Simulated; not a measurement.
# Gradients around a point defect in LiHS with Se replacing S

Defect: Se replacing S, neutral cell, 24 atoms; a supercell of LiHS (space group Ama2) built from an entry of the Crystallography Open Database (COD), with the ions relaxed around the defect (PBE).

Space group Cm (No. 8); a = 11.0296, b = 12.3137, c = 7.8727 Å, β = 134.47°.

| site | Wyckoff | site symmetry | x | y | z |
| --- | --- | --- | --- | --- | --- |
| Li1 | 4b | 1 | 0.1342 | 0.8722 | 0.0097 |
| Li2 | 4b | 1 | 0.1249 | 0.8757 | 0.5018 |
| Li3 | 4b | 1 | 0.6125 | 0.8722 | 0.4883 |
| Li4 | 4b | 1 | 0.1240 | 0.3753 | 0.0002 |
| H9 | 4b | 1 | 0.3091 | 0.7451 | 0.4358 |
| H10 | 4b | 1 | 0.3097 | 0.7436 | 0.9233 |
| H13 | 2a | m | 0.8851 | 0.0000 | 0.5623 |
| H14 | 2a | m | 0.3837 | 0.5000 | 0.0743 |
| H15 | 2a | m | 0.3820 | 0.0000 | 0.0713 |
| H16 | 2a | m | 0.3817 | 0.0000 | 0.5721 |
| Se | 2a | m | 0.8744 | 0.0000 | 0.7393 |
| S18 | 2a | m | 0.8754 | 0.0000 | 0.2382 |
| S19 | 2a | m | 0.3747 | 0.0000 | 0.2360 |
| S20 | 2a | m | 0.8757 | 0.5000 | 0.7381 |
| S21 | 4b | 1 | 0.1373 | 0.7504 | 0.2625 |
| S22 | 4b | 1 | 0.1381 | 0.7498 | 0.7626 |

One atom of each set is listed; the run and its k-mesh use a cell of 24 atoms with edges of 8.27, 8.34, 8.34 Å.

All values are calculated (DFT, PBE, plane waves and PAW, scalar-relativistic, 420 eV cutoff, Γ-centred 3×3×3 k-points, Fermi–Dirac smearing 0.01 eV), not measured.

V_zz is the principal component of the electric field gradient with the largest magnitude, η = (V_xx − V_yy)/V_zz and C_Q = eQV_zz/h.

Moments used: Q(2H) = 2.858 mb; Q(7Li) = -40.10 mb; Q(33S) = -69.40 mb. A dash for C_Q marks nuclei without such a moment.

The last gradient column comes from a run on the pure host: its own cell of 6 atoms at the same lattice, PBE, 6×8×8 k-points, ions relaxed with PBE. Small differences can come from the two k-meshes.

(1) List the sites by distance from the defect with their parameters.

Answers

(1) The run is not spin-polarised.

```json
{"site": "Se", "atoms alike": "1", "distance (Å)": "0.00", "V_zz (10²¹ V/m²)": "40.8", "η": "0.10", "C_Q (MHz)": "–", "V_zz (η) in the pure host": "S 17.68 (0.12)"}
{"site": "H13", "atoms alike": "1", "distance (Å)": "1.48", "V_zz (10²¹ V/m²)": "1.71", "η": "0.02", "C_Q (MHz)": "0.118", "V_zz (η) in the pure host": "2.17 (0.02)"}
{"site": "H14", "atoms alike": "1", "distance (Å)": "2.57", "V_zz (10²¹ V/m²)": "2.18", "η": "0.02", "C_Q (MHz)": "0.150", "V_zz (η) in the pure host": "2.17 (0.02)"}
{"site": "Li1", "atoms alike": "2", "distance (Å)": "2.58", "V_zz (10²¹ V/m²)": "-0.028", "η": "0.92", "C_Q (MHz)": "0.027", "V_zz (η) in the pure host": "-0.028 (0.12)"}
{"site": "Li3", "atoms alike": "2", "distance (Å)": "2.59", "V_zz (10²¹ V/m²)": "-0.044", "η": "0.74", "C_Q (MHz)": "0.043", "V_zz (η) in the pure host": "-0.028 (0.12)"}
{"site": "H9", "atoms alike": "2", "distance (Å)": "3.60", "V_zz (10²¹ V/m²)": "2.17", "η": "0.02", "C_Q (MHz)": "0.150", "V_zz (η) in the pure host": "2.17 (0.02)"}
{"site": "H10", "atoms alike": "2", "distance (Å)": "3.61", "V_zz (10²¹ V/m²)": "2.17", "η": "0.02", "C_Q (MHz)": "0.150", "V_zz (η) in the pure host": "2.17 (0.02)"}
{"site": "S18", "atoms alike": "1", "distance (Å)": "3.92", "V_zz (10²¹ V/m²)": "17.77", "η": "0.12", "C_Q (MHz)": "-29.8", "V_zz (η) in the pure host": "17.68 (0.12)"}
{"site": "S19", "atoms alike": "1", "distance (Å)": "3.93", "V_zz (10²¹ V/m²)": "17.89", "η": "0.04", "C_Q (MHz)": "-30.0", "V_zz (η) in the pure host": "17.68 (0.12)"}
{"site": "S21", "atoms alike": "2", "distance (Å)": "4.08", "V_zz (10²¹ V/m²)": "17.69", "η": "0.14", "C_Q (MHz)": "-29.7", "V_zz (η) in the pure host": "17.68 (0.12)"}
{"site": "S22", "atoms alike": "2", "distance (Å)": "4.12", "V_zz (10²¹ V/m²)": "17.68", "η": "0.13", "C_Q (MHz)": "-29.7", "V_zz (η) in the pure host": "17.68 (0.12)"}
{"site": "H16", "atoms alike": "1", "distance (Å)": "4.61", "V_zz (10²¹ V/m²)": "2.17", "η": "0.02", "C_Q (MHz)": "0.150", "V_zz (η) in the pure host": "2.17 (0.02)"}
{"site": "Li4", "atoms alike": "2", "distance (Å)": "4.62", "V_zz (10²¹ V/m²)": "-0.027", "η": "0.17", "C_Q (MHz)": "0.027", "V_zz (η) in the pure host": "-0.028 (0.12)"}
{"site": "S20", "atoms alike": "1", "distance (Å)": "5.49", "V_zz (10²¹ V/m²)": "17.76", "η": "0.13", "C_Q (MHz)": "-29.8", "V_zz (η) in the pure host": "17.68 (0.12)"}
```

The nearest sites are listed, then the nearest (where missing) and the farthest of each element, and those where the tensor moves most: 14 of 16 sites, with |V_zz| up to 2.16 on the others.

Against the pure host, among the host's own atoms, the gradient tensor moves most on S22 at 4.12 Å, by 1.75 along its most changed direction (V_zz from 17.68 to 17.68); on S20, the farthest listed (5.49 Å), it moves by 0.16.

The impurity has 1 H at 1.48 Å; also 4 Li at 2.58–2.59 Å.

The defect repeats with the cell of 24 atoms, so it feels its images. S18, S19, S21, S22, H16, Li4 and S20 lie about as near to a second image as to the first, so V_zz and η there (zeros too) aren't those beside a lone defect. The relaxation keeps the site symmetry m of the start, so the impurity can move only within its mirror plane; a start off the site could end lower.

Of two timed runs behind this (inputs of 6 to 24 atoms), the shorter needed 34 s of wall time and the longer 1.9 min, on one thread of Arm Neoverse V1 or Intel Xeon Platinum 8488C (Sapphire Rapids). Launch command of the longer: `dft run input.yaml --threads 1 --pin off --max-ram 2560MiB --backend cpu --events-out ev --progress --plain --runs-dir out`. The machines were shared with other jobs. The program was a development build.
